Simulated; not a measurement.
# SiC (Moissanite 3C) (F-43m): notebook

One crystal, SiC (Moissanite 3C), is run at these levels: HSE03; tasks: band structure, single point, equation of state.

Everything below comes from runs of the program. Logs are shortened: lines on timing, memory, paths and dates and some standing lists are left out, and cuts for length are marked.

**What was measured.**

“Insight into the structural, elastic and electronic properties of a new orthorhombic 6O-SiC polytype”, 2020, pmc:7200658 quotes, for a bulk crystal of SiC: band gap 2.4 eV (indirect).

How close the calculation comes is told below.

**1. The structure**

It takes space group F-43m (No. 216, cubic). Conventional cell: a = 4.358 Å, b = 4.358 Å, c = 4.358 Å, α = 90.00°, β = 90.00°, γ = 90.00°. Si (site symmetry -43m) is surrounded by 4 C at 1.89 Å. Around C (site symmetry -43m) lie 4 Si at 1.89 Å.

**2. Band structure, HSE03**

Input file input.yaml:

```yaml
crystal:
  lattice:
    - [0.0, 2.179, 2.179]
    - [2.179, 0.0, 2.179]
    - [2.179, 2.179, 0.0]
  atoms:
    - { symbol: Si, position: [0.0, 0.0, 0.0] }
    - { symbol: C, position: [0.75, 0.75, 0.75] }
hamiltonian:
  xc: { exchange: pbe, correlation: pbe, exx: { coeff: 0.25, omega: 0.3 } }
  pseudopotentials: { kind: paw }
kpoints:
  mp_grid: { grid: [6, 6, 6] }
  band_path:
    path:
      - [[0.0, 0.0, 0.0], [0.5, 0.0, 0.5], [0.5, 0.25, 0.75], [0.375, 0.375, 0.75], [0.0, 0.0, 0.0], [0.5, 0.5, 0.5], [0.625, 0.25, 0.625], [0.5, 0.25, 0.75], [0.5, 0.5, 0.5], [0.375, 0.375, 0.75]]
      - [[0.625, 0.25, 0.625], [0.5, 0.0, 0.5]]
    npoints: 4
scf:
  occupations: { method: fermi_dirac, width: 0.05 }
  n_extra_bands: 6
output:
  forces: true
  stress: true
  eigenvalues: true
  fatbands: false
```

Potentials or basis: built-in PAW.

The run is started by

```bash
$ dft run input.yaml --threads 2 --pin off --max-ram 5632MiB --backend cpu --events-out ev --progress --plain --runs-dir out
```

Output:

```text
Warning: output.stress: scf.convergence.dr2_threshold = 1e-7 eV (the SCF's general default) is looser than the 2e-10 eV advised for a printed stress (1e-10 eV for each atom of the cell: 2). What an SCF threshold leaves in a stress goes as its square root, and in the free energy as the threshold itself, and one threshold admits the most on a small cell: of the crystals measured, under no hybrid functional and no lock of the moments, on runs that ended without the residual-converged pass, on stresses that held no estimate of that error, the worst erred by over 100 MPa in a component at 1e-7 eV an atom and by under 5 at 1e-10. Set scf.convergence.dr2_threshold to 2e-10 eV or tighter. The threshold is an SCF's pass mark: one that does not reach it within its budget of iterations ends unconverged, or closes short of it on a stop that the run arms, and scf.convergence.dr2_threshold's page says what that costs each kind of run
Warning: output.stress: scf.exx.energy_threshold = 1e-6 eV is looser than the 2e-8 eV advised for a stress under a hybrid functional (1e-8 eV for each atom of the cell: 2). Every SCF of the exchange loop can meet its threshold on dr2 while the loop round them stops early: no threshold on dr2 bounds what that leaves in the stress. Set scf.exx.energy_threshold to 2e-8 eV or tighter. The threshold is the loop's pass mark: a loop that does not reach it within its budget of cycles ends unconverged, and scf.exx.energy_threshold's page has the law
Warning: RAYON_NUM_THREADS=2 ignored (pool sized by the plan → 2); use --threads N
scf.n_extra_bands = 6 over 4 filled bands (N_el = 8.0): the run solves 10 bands
Engine: dft, x86_64-unknown-linux-gnu
Pseudopotentials: kind: paw
Pseudopotential: Si, paw, valence charge 4, recommended cutoff 420 eV (normal), Si.paw
Pseudopotential: C, paw, valence charge 4, recommended cutoff 420 eV (normal), C.paw
Functional definition: unnamed
  parameter a_1 = 0.25
  parameter omega_1 = 0.3/angstrom
  exchange = pbe_x + (-a_1)*pbe_x_sr(omega_1) + a_1*exact_x_sr(omega_1)
  correlation = pbe_c
Crystal: 2 atoms, lattice volume = 20.692 Å³
Basis set: ecut = 420 eV, 411 PW (Γ), exchange–correlation on 48×48×48 points (8 copies of the dense FFT grid, shifted against one another)
Bands: 10, of which v1, the nominal top of the filled ones, is band 4 counted from 1 (3 counted from 0)
Symmetry: 24 space group operations
Space group: F-43m (ITA 216), of the structure as read, at distance tolerance 2.7e-5 Å
k-points: 16 of 216 (time reversal used)
Non-local potential: Si, projectors of the file, l = 0: 2, l = 1: 2, l = 2: 2
Non-local potential: C, projectors of the file, l = 0: 2, l = 1: 2, l = 2: 1
PAW form: soft (Blöchl's): semilocal exchange-correlation on the pseudo side does not see the compensation charge
PAW frozen core: Si, regenerated for the run's functional, and the local potential with it (the file was generated under x = pbe(κ = 0.804, μ = 0.2195149727645171), c = pbe(β = 0.06672455060314922))
PAW frozen core: C, regenerated for the run's functional, and the local potential with it (the file was generated under x = pbe(κ = 0.804, μ = 0.2195149727645171), c = pbe(β = 0.06672455060314922))
PAW one-centre angular grid: Si, 110 points (default); XC on 64 Gauss nodes
PAW one-centre angular grid: C, 110 points (default); XC on 64 Gauss nodes
Initial density: superposition of atomic densities (neutral atoms: chi_scale 0, normalization atom), corrected by the library's trained network
Initial wavefunctions: pseudopotential atomic-orbital guess
Functional: x = pbe(κ = 0.804, μ = 0.2195149727645171), c = pbe(β = 0.06672455060314922), warm-up for x = pbe(κ = 0.804, μ = 0.2195149727645171) + 0.25 (exact − pbe) at short range (hse, ω = 0.3 Å⁻¹), c = pbe(β = 0.06672455060314922)
SCF iter   1: F=—  HF=-887.142416 eV  |F-HF|=—  |Δ(HF+E_count)|=         —  Δρ=1.49e-3  dr2=3.46e-4  ethr=1.77e-3  ⟨swp⟩=6.9  Hψ=778  notcnv=0
preconditioner: auto → none  [insulator: Δε(μ)=1.335 eV  Ē_g=16.261 eV  σ=0.050 eV  W_gap=1.00  n_scr=0 (ndim 8)  ℏωp=23.1 eV  f_vac=0.000  D(μ)=0.00/eV (n_scr^D=0)]
[... 15 lines left out ...]
SCF 2 stopped early in 5 iterations: F = -887.732081 eV  dr2 = 9.46e-7
hybrid outer 1: dexx = +1.884e-3 eV, tail = 3.66e-6 eV
Exchange kernel: α = 0.2500, screened, ω = 0.3000 Å⁻¹, Wigner–Seitz truncation, v(0) = 502.6165 eV·Å³, q-mesh 6×6×6, nearest image of the exchange supercell L = 18.49 Å, pair-density grid 12×12×12, without the augmentation charges, whose exchange is taken in its separable form by FFT convolution over the k-point mesh (sized by the pseudopotential files, 18×18×18 at the most), smooth part of the exact exchange by density-matrix convolution
Frozen-core exchange: fock
SCF iter   1: F=—  HF=-887.732073 eV  |F-HF|=—  |Δ(HF+E_count)|=         —  Δρ=2.82e-5  dr2=1.30e-7  ethr=2.29e-7  ⟨swp⟩=4.8  Hψ=477  notcnv=0
preconditioner: auto → none  [insulator: Δε(μ)=2.028 eV  Ē_g=18.021 eV  σ=0.050 eV  W_gap=1.00  n_scr=0 (ndim 8)  ℏωp=23.1 eV  f_vac=0.000  D(μ)=0.00/eV (n_scr^D=0)]
SCF iter   2: F=-887.732073 eV  HF=-887.732073 eV  |F-HF|=7.77e-10  |Δ(HF+E_count)|=   2.74e-8  Δρ=8.21e-6  dr2=1.02e-8  ethr=1.57e-9  ⟨swp⟩=2.5  Hψ=237  notcnv=0
SCF 3 converged in 2 iterations: F = -887.732073 eV  dr2 = 1.02e-8
  Residual-converged pass: ⟨swp⟩=3.1  Hψ=288  notcnv=0  max |occ|·‖R‖ = 2.4e-6 eV (tolerance 2.4e-6 eV)  dr2=1.02e-8  dr2_onsite=3.13e-10  max |Δocc| = 8.0e-18
hybrid outer 2: dexx = +2.303e-8 eV, tail = 2.14e-8 eV, Δε = 9.48e-4 eV (about 1.01e-4 eV left of the loop's levels)
NSCF: frozen V_eff on 42 k-points
hybrid SCF converged: 2 outer / 7 inner (+2 warm-up), last move |dexx| = 2.30e-8 eV, tail = 2.14e-8 eV
Stability not checked: this state was not tested for a lower state beside it, because the functional holds exact exchange (a hybrid, or Hartree-Fock), whose exchange loop this test does not read (fock_operator; see scf.lower_state_search)
Free energy (F): -887.732073 eV
Frozen-core exchange: fock
Harris-Foulkes:  -887.732073 eV  (|F-HF|=7.77e-10)
Internal energy: -887.732073 eV  (E = F + TS)
E sigma→0 (E₀):  -887.732073 eV
Fermi energy:    10.012534 eV
--- Per-component energies (eV) ---
  E_band       = 20.515468
  E_kinetic    = 135.738336
  E_local      = -103.392003  (includes V_loc(G=0)·N_el)
  E_nonlocal   = 50.616777
  E_hartree    = 32.169653
  E_xc         = -87.283064
  E_vxc        = -89.689323  (∫ρ·V_xc dr)
  E_exx        = -13.859754  (= α·E_x^exact, valence–valence)
  E_paw        = -616.862685  (= ΣΔE_a)
  E_vpaw       = -9.377482  (= ΣTr[D̂ρ^β])
  E_aug_tail   = 0.000011  (compensation charges beyond the density's cutoff)
  E_ewald      = -284.783780
  E_core_change = -0.075562  (= ΣΔE_core)
  E_smearing   = -0.000000  (= −TS)
  E_closure    = -0.000001  (closes the sum)
  Σ components = -887.732073   (vs F -887.732073, Δ=0.00e0)
--- Forces (eV/Å), atoms counted from 1 ---
  atom   1  Si    -0.00000000     0.00000000     0.00000000
  atom   2  C      0.00000000    -0.00000000    -0.00000000
  max |Σ_I F_I| component: 7.40e-17 eV/Å
--- Stress (GPa, compression-positive) ---
       -1.062559      -0.000000      -0.000000
       -0.000000      -1.062559       0.000000
       -0.000000       0.000000      -1.062559
  P = ⅓ Tr σ = -1.0626 GPa (-10.626 kbar)
--- Band table (eV; the first three rows and the last of 16) ---
  k-point 0: bands = ["-7.8889", "8.9986", "8.9986", "8.9986", "16.2803", "17.3557", "17.3557", "17.3557", "24.7648", "24.7648"]
  k-point 1: bands = ["-7.3041", "6.4442", "8.6435", "8.6435", "16.3550", "17.9149", "17.9149", "18.5231", "23.1425", "23.1425"]
  k-point 2: bands = ["-5.6522", "2.2908", "8.0821", "8.0821", "15.6576", "17.6915", "17.6915", "20.1846", "24.5737", "24.5737"]
  k-point 15: bands = ["-2.3237", "1.0968", "4.1289", "4.3152", "13.7928", "17.0808", "21.1330", "22.5757", "24.7965", "28.2227"]
```

bands.tsv:

```text
# k_distance	band_0	band_1	band_2	band_3	band_4	band_5	band_6	band_7	band_8	band_9
# fermi_ev = 10.012534
# lock_threshold_ev = 1e-6
# [0, 0, 0] at k_distance = 0.000000
# [0.5, 0, 0.5] at k_distance = 1.441759
[... 20 lines left out ...]
1.621979	-12.477845	-9.385382	-4.767522	-4.760345	1.531391	4.622400	13.936865	14.649526	15.040734	19.633344
[... 32 lines left out ...]
8.745196	-12.516098	-8.897016	-6.977181	-3.832651	2.860602	7.804892	12.219321	12.892448	13.485108	16.285029
8.872631	-12.440325	-9.107966	-6.381115	-4.109330	2.327164	6.383788	13.087234	13.549822	14.109925	17.508778
9.000066	-12.458014	-9.300760	-5.561831	-4.313858	1.784986	5.168227	13.859740	14.101741	14.761409	18.771836
9.127500	-12.494188	-9.429621	-4.807579	-4.439180	1.262418	4.390277	14.414422	14.481980	15.251015	19.966094
9.254935	-12.510079	-9.474467	-4.481464	-4.481464	1.013691	4.133120	14.619283	14.619283	15.433801	20.619544
```

It took 50 s on 2 threads of AMD EPYC 7B13 (Zen 3), shared host; peak memory 0.58 GiB.

Results:

* Free energy: -887.7321 eV
* Pressure: -1.1 GPa
* Band gap on the k mesh: 2.03 eV, indirect (least direct gap 5.50 eV)
* Band gap along the path: 2.03 eV, indirect (least direct gap 5.50 eV)

Levels at the corners of the path, in eV from the valence-band top:
```csv
point,band 1,band 2,band 3,band 4,band 5,band 6,band 7,band 8,band 9
Γ,-16.89,0.00,0.00,0.00,7.28,8.36,8.36,8.36,15.77
X,-11.50,-8.46,-3.47,-3.47,2.03,5.15,15.63,15.63,16.45
W,-11.26,-7.61,-5.39,-5.00,6.09,10.64,10.76,10.79,15.86
K,-11.50,-7.88,-5.96,-2.82,3.87,8.82,13.23,13.91,14.50
Γ,-16.89,0.00,0.00,0.00,7.28,8.36,8.36,8.36,15.77
L,-13.05,-9.26,-1.15,-1.15,6.40,8.24,8.24,11.28,17.61
U,-11.50,-7.88,-5.96,-2.82,3.87,8.82,13.23,13.91,14.50
W,-11.26,-7.61,-5.39,-5.00,6.09,10.64,10.76,10.79,15.86
L,-13.05,-9.26,-1.15,-1.15,6.40,8.24,8.24,11.28,17.61
K,-11.50,-7.88,-5.96,-2.82,3.87,8.82,13.23,13.91,14.50
U,-11.50,-7.88,-5.96,-2.82,3.87,8.82,13.23,13.91,14.50
X,-11.50,-8.46,-3.47,-3.47,2.03,5.15,15.63,15.63,16.45
```

Caveat: the PAW data sets come from PBE, with cores solved anew for the run's functional, which leaves a small shift of forces and pressure; the thresholds are loose for stress.

(Continued in part 2 of 2.)
